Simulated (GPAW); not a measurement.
A run of GPAW 26.7.0 is set up as follows.

run.py

```python
from ase import Atoms
from ase.eos import EquationOfState
from ase.io import Trajectory
from ase.units import GPa
from gpaw import GPAW, PW

atoms = Atoms(['Cu'],
              cell=[[0.0, 1.8075, 1.8075],
                    [1.8075, 0.0, 1.8075],
                    [1.8075, 1.8075, 0.0]],
              scaled_positions=[[0.0, 0.0, 0.0]],
              pbc=True)

traj = Trajectory('eos.traj', 'w')
volumes, energies = [], []
for x in [0.94, 0.96, 0.98, 1.0, 1.02, 1.04, 1.06]:
    a = atoms.copy()
    a.set_cell(atoms.cell * x**(1 / 3), scale_atoms=True)
    calc = GPAW(mode=PW(600),
                xc='MGGA_X_TPSS+MGGA_C_TPSS',
                kpts={'size': (13, 13, 13), 'gamma': True},
                occupations={'name': 'fermi-dirac', 'width': 0.05},
                nbands=14,
                convergence={'density': 1e-05, 'energy': 1e-05},
                eigensolver='davidson',
                maxiter=150,
                txt=f'eos-{x:.2f}.txt')
    a.calc = calc
    energies.append(a.get_potential_energy(force_consistent=True))
    volumes.append(a.get_volume())
    p = -a.get_stress()[:3].mean() / GPa
    calc.write(f'eos-{x:.2f}.gpw')
    traj.write(a)
    print(f'{x:.2f} {volumes[-1]:10.4f} A^3 {energies[-1]:14.6f} eV {p:9.3f} GPa', flush=True)

v0, e0, B = EquationOfState(volumes, energies, eos='birchmurnaghan').fit()
print(f'V0 = {v0:.4f} A^3, E0 = {e0:.6f} eV, B0 = {B / GPa:.2f} GPa')
```

Potentials or basis: GPAW PAW data sets (gpaw-data 1.2.1), pw.

The run is started by

```sh
$ OMP_NUM_THREADS=1 python run.py
```

**Question.** Predict the equilibrium volume.

**Answer.** 11.53 Å³/atom (rough: see the caveat).

**Question.** What does it give for the bulk modulus?

**Answer.** 162 GPa (rough).

Energy against volume, from the lowest point:
```
volume (Å³/atom)  energy (meV/atom)
          11.102               8.57
          11.338               1.56
          11.574               0.00
          11.810               3.24
          12.047              10.67
          12.283              21.82
          12.519              36.25
```

Caveat: with these Cu and Au data sets, volumes or pressures lay over 1.5 % or 2 GPa off other programs in two to four cells of ten; the PAW data sets were made with another functional, which shifts forces and pressure a little.

Timing: the TPSS equation of state behind this took 5.6 min (wall time) on one thread of Arm Neoverse V1. The host was shared, so the time is rough.
